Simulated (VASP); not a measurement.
**SrFeO3 under changes of volume**

One of the cells (11.450 Å³/atom); the others are scaled copies at fixed shape and fractional positions:

```xyz
5
Lattice="3.8542 0.0000 0.0000 0.0000 3.8542 0.0000 0.0000 0.0000 3.8542" Properties=species:S:1:pos:R:3 pbc="T T T"
Sr    0.0000    0.0000    0.0000
Fe    1.9271    1.9271    1.9271
O     1.9271    1.9271    0.0000
O     1.9271    0.0000    1.9271
O     0.0000    1.9271    1.9271
```

The cell is a database's computed one.

* Program: VASP 6.6.1
* Functional: r2SCAN
* Potentials or basis: VASP PAW PBE potentials, release 64 (Sr_sv, Fe, O)
* Cutoff: 520 eV
* k mesh: 7 × 7 × 7
* Occupations: fermi-dirac, width 0.05 eV
* Spin: collinear spin, ferromagnetic start
* Starting moments: [0.0, 3.0, 0.0, 0.0, 0.0] μB

```csv
volume (Å³/atom),energy over the lowest point (meV/atom),pressure (GPa),moment (μB per cell)
10.552,27.18,13.2,3.85
10.777,11.61,8.5,3.87
11.001,?,?,?
11.450,0.00,-2.6,3.93
11.675,5.43,-5.5,3.96
11.899,14.69,-8.1,3.98
```

What does the run at 11.001 Å³/atom give?

Energy over the lowest point 2.31 meV/atom; pressure 4.3 GPa; moment 3.88 μB per cell.

Worked out: A Birch-Murnaghan fit of order 3 (a polynomial in V^(-2/3)) to the other rows has its minimum at 11.28 Å³/atom with B0 = V·E''(V) = 169 GPa and B' = 5.5. It gives 2.43 meV/atom at 11.001 Å³/atom, against the run's 2.31, and -dE/dV = 4.5 GPa, against 4.3. A straight line through the other rows of the moment, of slope 0.0967 μB per Å³/atom, gives 3.89 μB, against the run's 3.88.

Energies are extrapolated to zero smearing.

Caveats: the PAW data sets were made with another functional, which shifts forces and pressure a little; a cell with one magnetic atom can't hold antiferromagnetic order, which such compounds often take.

Timing: 6 timed runs behind this (r2SCAN equation of state; inputs of 5 atoms) needed 1.7 to 2.5 min of wall time each (median 2.2 min), on one MPI rank of Intel Xeon 6975P-C (Granite Rapids). Launch command: `mpirun -np 1 vasp_std > vasp.out`. The hosts were shared with other jobs.
